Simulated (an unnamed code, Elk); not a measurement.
# Hf: Kohn–Sham core eigenvalues

```xyz
1
Lattice="-1.7675 1.7675 1.7675 1.7675 -1.7675 1.7675 1.7675 1.7675 -1.7675" Properties=species:S:1:pos:R:3 pbc="T T T"
Hf    0.0000    0.0000    0.0000
```

Structure from Materials Project entry mp-100 (possibly hypothetical), not relaxed further.

Level of theory: DFT, PBE, all-electron APW+lo, Dirac cores, scalar-relativistic bands in Elk 11.2.3 with local patches.

Sampling and basis: a Γ-centred 13×13×13 k mesh, Fermi–Dirac smearing of 0.0816 eV, R·Kmax = 8 on the mean sphere radius, lmax = 10, no spin polarisation; the unnamed code's LAPW agrees with Elk's plain run of this crystal in finding no gap (where the two part, Elk's levels and gaps are left out).

Levels are Kohn–Sham eigenvalues in eV below the Fermi level. Cores are solved by the Dirac equation on point nuclei, without Breit or QED terms; the bands are scalar-relativistic. These are initial-state values: measured binding energies are usually larger (except deep s levels of the heaviest atoms), while splittings and shifts carry over better.

Hf (sphere radius 2.67 bohr, 70.13 e inside): 1s 65196.8, 2s 11138.4, 2p1/2 10636.8, 2p3/2 9444.8, 3s 2533.8, 3p1/2 2311.6, 3p3/2 2056.2, 3d3/2 1680.62, 3d5/2 1624.91, 4s 506.22, 4p1/2 415.23, 4p3/2 356.77, 4d3/2 207.35, 4d5/2 196.65

**Question.** What are the spin–orbit splittings of the core shells of Hf?

**Answer.** 2p 1192.0 eV, 3p 255.4 eV, 3d 55.7 eV, 4p 58.5 eV, 4d 10.7 eV.

Shifts from these values (positive: deeper below the Fermi level) under changes of the run:

```csv
change,Hf 1s (eV),Hf 4d5/2 (eV)
volume scaled by 1.06,+0.19,+0.18
volume scaled by 0.97,-0.09,-0.09
volume scaled by 1.03,+0.09,+0.09
```

Wall time: unnamed code, 14 s, on one thread (processor not recorded). Time covers all that its run computed. The unnamed code was a development build.
